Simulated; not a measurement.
**SnS, one cell by several methods**

```
CELL_PARAMETERS angstrom
0.00000 2.90000 2.90000
2.90000 0.00000 2.90000
2.90000 2.90000 0.00000
ATOMIC_POSITIONS crystal
Sn 0.50000 0.50000 0.50000
S 0.00000 0.00000 0.00000
```

Atom numbers follow the list: Sn1, S2.

The cell is COD entry 1537798, as deposited and not checked against the literature; nothing was relaxed.

Spin–orbit coupling is left out, though it moves levels of the heavy atoms by tenths of an eV or more.

Levels of theory: DFT, PBEsol, PAW with the program's default frozen-core files, scalar-relativistic; DFT, PBEsol, all-electron LAPW, scalar-relativistic.

For PAW: a Γ-centred 9×9×9 k mesh, Fermi–Dirac smearing of 0.03 eV, cutoff 420 eV, no spin polarisation; the PAW files were made with PBE, and the program remakes their frozen cores for this functional. LAPW targets a basis error of 0.5 meV/atom. The runs share mesh, smearing and spin set-up. Plane-wave (PAW) pressures include the program's estimate of the Pulay term.

Stress and pressure are positive in compression.

Levels count from the top of the valence band.

PAW results:

```
                      quantity     PAW
                pressure (GPa)   -1.69
                 band gap (eV)   0.057
highest filled level at X (eV)  -4.099
  lowest empty level at X (eV)   2.781
highest filled level at Γ (eV)  -2.692
  lowest empty level at Γ (eV)   4.675
```

(1) What does all-electron LAPW give for the same quantities?

Answers

(1) 
| quantity | LAPW |
| --- | --- |
| pressure (GPa) | -1.68 |
| band gap (eV) | 0.057 |
| highest filled level at X (eV) | -4.099 |
| lowest empty level at X (eV) | 2.781 |
| highest filled level at Γ (eV) | -2.693 |
| lowest empty level at Γ (eV) | 4.675 |

Of two timed runs behind this (inputs of 2 atoms), the shorter took 12 s of wall time and the longer 15 s, on one thread of Arm Neoverse V1. Launch command: `dft run input.yaml --threads 1 --pin off --max-ram 3072MiB --backend cpu --events-out ev --progress --plain --runs-dir out`. The hosts were shared with other jobs. The program was a development build.
